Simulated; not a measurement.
**Elastic constants of BaO (P6_3/mmc) under pressure**

```
Ba O
1.0
     3.74645    0.00000    0.00000
    -1.87322    3.24452    0.00000
     0.00000    0.00000    6.53815
Ba O
2 2
Direct
  0.33333 0.66667 0.25000
  0.66667 0.33333 0.75000
  0.00000 0.00000 0.50000
  0.00000 0.00000 0.00000
```

This is the zero-pressure cell. At each pressure cell and atoms are relaxed in this structure, and the constants are slopes of the stress at strains of ±0.005 with relaxed ions (the coefficients that govern stability under load). Level: PBEsol, PAW on the program's default frozen-core files (fitted under PBE), scalar-relativistic; k mesh 6×6×4, strains of ±0.005, fixed occupations, cutoff 420 eV. P is the pressure of the relaxed cell, less that of this one.

```
P (GPa)    V/V₀  C11 (GPa)  C12 (GPa)  C13 (GPa)  C33 (GPa)  C44 (GPa)
   0.00  1.0000      114.8       67.1       37.7      171.7       25.0
   0.96       ?          ?          ?          ?          ?          ?
   2.00  0.9753      124.3       74.9       46.6      181.4       29.0
   4.00  0.9537      132.9       83.0       55.4      190.5       32.9
   7.00  0.9253      144.7       95.1       68.3      203.4       38.5
  10.01  0.9007      156.3      107.4       80.9      215.5       43.9
  15.00  0.8661      173.9      128.0      101.6      233.8       52.5
```

Q: Does the bulk modulus from the constants agree with the pressure-volume curve?

A: A third-order Birch-Murnaghan fit to the volumes shown (F against f, f = [(V₀/V)^(2/3) − 1]/2) gives B₀ = 75.9 GPa and B′ = 4.4. Its −V dP/dV stands beside the Reuss value 1/ΣS_ij (i, j ≤ 3):

```csv
P (GPa),from P(V),from the constants
0.00,75.9,75.8
2.00,84.6,84.6
4.00,93.1,93.2
7.00,105.6,105.6
10.01,117.9,117.9
15.00,137.8,137.5
```

Q: What are the pressure derivatives at zero pressure?

A: Slopes at V₀ of quadratic fits in −ln(V/V₀) through the first four rows shown, divided by B₀: dC11/dP = 4.9, dC12/dP = 3.9, dC13/dP = 4.4, dC33/dP = 5.0, dC44/dP = 2.0. The mean slopes up to 4.0 GPa are 4.5, 4.0, 4.4, 4.7, 2.0; curvature and scatter of the constants part the two.

Q: Fill the row at 0.96 GPa.

A: Cubic fits in −ln(V/V₀) through all rows shown give C11 = 119.5, C12 = 70.8, C13 = 42.0, C33 = 176.4, C44 = 26.9 GPa. Computed: V/V₀ = 0.9877, C11 (GPa) = 119.5, C12 (GPa) = 70.9, C13 (GPa) = 42.1, C33 (GPa) = 176.5, C44 (GPa) = 27.0.

Q: Does a shear stiffness soften?

A: C44 goes from 25.0 to 52.5 GPa; (C11 − C12)/2 goes from 23.9 to 23.0 GPa, through a maximum of 25.0 near 4 GPa. (C11 − C12)/2 softens under pressure, though the lattice stays mechanically stable over this range.

Caveats: the structure is a database entry and needn't be the stable phase; no other phase was computed; many crystals of this kind change structure within this range, and rows or crossings beyond such a change describe a metastable lattice; frozen-core PAW files fitted under PBE, their cores solved anew for the functional of the run; phonons weren't checked at these pressures.

Wall time of the runs with 4 atoms in the input: PBEsol relaxation (7 runs), 11 to 55 s each; PBEsol elastic-constant run (7 runs), 51 to 68 s each. They ran on one thread of Arm Neoverse V2. Launch command: `dft run input.yaml --threads 1 --pin off --max-ram 3072MiB --backend cpu --events-out ev --progress --plain --runs-dir out`. This isn't a like-for-like benchmark. The hosts were shared, and the program was a development build.
